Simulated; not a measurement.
LaAs2

Computed with an electronic-structure code (plane waves, PAW, 500 eV cutoff): r²SCAN, scalar-relativistic, no spin polarisation, Γ-centred 6×4×4 mesh, 0.05 eV Gaussian smearing. The datasets are the program's generated set soft_2.

```
As La
1.0
     4.25950    0.00000    0.00268
     0.00000    6.97939    0.00000
    -3.06693    0.00000   10.27755
As La
8 4
Direct
  0.46622 0.34993 0.16950
  0.53378 0.84993 0.33050
  0.53378 0.65007 0.83050
  0.46622 0.15007 0.66950
  0.28563 0.62290 0.45113
  0.71437 0.12290 0.04887
  0.71437 0.37710 0.54887
  0.28563 0.87710 0.95113
  0.91197 0.68588 0.13964
  0.08803 0.18588 0.36036
  0.08803 0.31412 0.86036
  0.91197 0.81412 0.63964
```

The chain of runs began from a structure of the Materials Project database, expanded in volume; all values here are this work's own. Such entries can be computed or ordered models and not known phases.

The run above is the reference. The same cell was run again with other input settings; several of them aren't fit for production, so the rows show the settings' effect and aren't properties of the material.

```tsv
keys changed	outcome	ΔE (meV/atom)	P (GPa)	gap on the mesh (eV)	cell moment (μB)	largest force component (eV/Å)	SCF iterations	rough core-seconds	new warnings
none (reference)	converged	0.0	0.0	0.32	–	0.001	–	–	–
hamiltonian.hubbard: {"sites": [{"species": "La", "l": "f", "u_eff": 3.0}], "double_counting": "amf"}	converged	–	0.0	0.33	–	0.001	10	300	–
hamiltonian.xc: "r2scan" → "revpbe"	converged	–	1.7	0.15	–	0.306	7	90	–
total_charge: -1	converged	–	-2.1	metal	–	0.274	8	290	–
crystal.symmetry: {"detect": false}; scf.initial_density.chi_scale: 0.0	converged	0.0	0.0	0.32	–	0.001	9	600	–
scf.occupations.method: "gaussian" → "tetrahedron_uncorrected"; scf.occupations.width: 0.05 → null	converged	0.0	0.0	0.32	–	0.001	8	190	band table not solved further
```

ΔE is the energy with the smearing extrapolated to zero. It is left out where the change alters the Hamiltonian or the spin treatment. The varied runs start from atomic densities (corrected by the program's trained start where that serves), with the default search for lower states unless a row changes it.

Task: What happens with these changes: hamiltonian.dispersion: "d3bjatm"; scf.eigensolver.kind: "davidson"?

Result: outcome converged, P (GPa) -1.0, gap on the mesh (eV) 0.32, largest force component (eV/Å) 0.004, SCF iterations 8, rough core-seconds 270.

The pair part of a dispersion correction pulls inward (a three-body part mostly pushes out), and in metals and ionic crystals with large ions it often overbinds.

1 further run (cut off, refused for memory, with changed atoms or starts, or in doubt) is left out.

Of the reference: Spin–orbit coupling, which matters for such heavy elements, is left out.
